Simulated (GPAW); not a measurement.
Crystal: ScCd.

```
Cd Sc
1.0
     3.52626    0.00000    0.00000
     0.00000    3.52626    0.00000
     0.00000    0.00000    3.52626
Cd Sc
1 1
Direct
  0.00000 0.00000 0.00000
  0.50000 0.50000 0.50000
```

The cell comes from a database or a generator and needn't be the stable form of this composition.

* Program: GPAW 26.7.0
* Task: single point
* Functional: PBE
* Potentials or basis: GPAW PAW data sets (gpaw-data 1.2.1)
* Cutoff: 600 eV
* Basis: pw
* k mesh: 8 × 8 × 8
* Occupations: fermi-dirac, width 0.05 eV
* Spin: no spin polarisation

On this cell: pressure 0.6 GPa; largest force zero by symmetry; band gap on the k mesh none (metal or under the smearing width).

The same run follows on a disturbed copy (atoms moved at random, drawn with an rms of 0.05 Å):

```xyz
2
Lattice="3.5263 0.0000 0.0000 0.0000 3.5263 0.0000 0.0000 0.0000 3.5263" Properties=species:S:1:pos:R:3 pbc="T T T"
Cd    0.0303    0.0313    0.0187
Sc    1.7703    1.8129    1.7926
```

What does the disturbed cell give?

The energy (extrapolated to zero smearing) moves by +0.9 meV/atom; pressure 0.6 GPa; largest force 0.109 eV/Å; band gap on the k mesh none (metal or under the smearing width).

Forces on the atoms (eV/Å):
```
Cd  -0.080  0.064  0.037
Sc   0.080 -0.064 -0.037
```

Time and hardware: of two timed runs behind this (PBE single point; inputs of 2 atoms), the shorter needed 14 s of wall time and the longer 84 s, on one thread of Arm Neoverse V2. The hosts were shared, so the times are rough.
